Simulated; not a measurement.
## Fe: equation of state with PBE

The system is Fe.

```xyz
2
Lattice="2.4154 0.0000 0.0000 1.2013 2.3587 0.0000 0.0073 -0.0002 4.2731" Properties=species:S:1:pos:R:3 pbc="T T T"
Fe    0.6084    0.5412    1.0683
Fe    3.0155    1.8173    3.2048
```

This isn't the form of Fe at room conditions, which is bcc.

```
Program             : unnamed code
Task                : equation of state
Functional          : PBE
Potentials or basis : built-in PAW
Cutoff              : 420 eV
Density cutoff      : 1680 eV
k mesh              : 12 × 11 × 6
Occupations         : fermi-dirac, width 0.05 eV
Spin                : collinear spin, ferromagnetic start
Starting moments    : [3.0, 3.0] μB
```

- Equilibrium volume: 11.89 Å³/atom
- Bulk modulus at fixed shape and positions: 144 GPa
- Pressure derivative of the bulk modulus: 4.7 (rough: it moves with the points fitted)

Energy against volume, from the lowest point:
```
volume (Å³/atom)  energy (meV/atom)
          11.442               7.97
          11.685               1.50
          11.929               0.00
          12.172               2.96
          12.415               9.77
          12.659              19.98
          12.902              33.48
```

All runs of the series together: 7.4 min on 1 thread of Arm Neoverse N1 (shared host).

Caveat: the cell was scaled at fixed shape and fractional positions, which overstates the stiffness of a crystal with free parameters, most of all of layers and chains.
